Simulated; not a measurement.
## Clamped-ion strain scan in WN

Theory: DFT PBEsol, scalar-relativistic, plane waves, PAW. Settings: plane waves to 420 eV, k-mesh 18×18×16 (Γ-centred), Gaussian smearing 0.15 eV. Spin–orbit coupling is left out, which can shift energies with elements as heavy as these. No spin polarisation. Energies are free energies at this smearing, counted from the undisturbed cell; pressure is positive in compression.

Zero of the scan (as given, not relaxed at this level; it stands at -5.6 GPa, and it needn't be the usual structure):

```yaml
crystal:
  lattice:
    - [2.89000, 0.00000, 0.00000]
    - [-1.44500, 2.50281, 0.00000]
    - [0.00000, 0.00000, 2.83000]
  atoms:
    - { symbol: W, position: [0.33333, 0.66667, 0.50000] }
    - { symbol: N, position: [0.00000, 0.00000, 0.00000] }
```

The cell is strained by ε times the Voigt pattern (0, 0, 1, 0, 0, 0) (xx, yy, zz, yz, xz, xy; engineering shear) with fractional coordinates fixed. The cell is metallic on the mesh throughout.

| ε | ΔE (meV/atom) | stress summed along the pattern (GPa, tension positive) |
| --- | --- | --- |
| -0.0600 | 108.3 | -57.77 |
| -0.0450 | 60.8 | -41.73 |
| -0.0300 | 27.9 | -27.15 |
| 0.0000 | 0.0 | -2.71 |
| 0.0150 | 2.7 | 8.04 |
| 0.0300 | 15.0 | 17.54 |
| 0.0450 | 36.0 | 26.12 |
| 0.0600 | 64.8 | 34.01 |

Timing: 8 of the runs behind this (PBEsol single point; inputs of 2 atoms) needed 4.6 to 6.9 s of wall time each (median 5.6 s), on one thread (processor not recorded). Launch command: `dft run input.yaml --threads 1 --pin off --max-ram 1228MiB --backend cpu --events-out ev --progress --plain --runs-dir out`. The program was a development build.
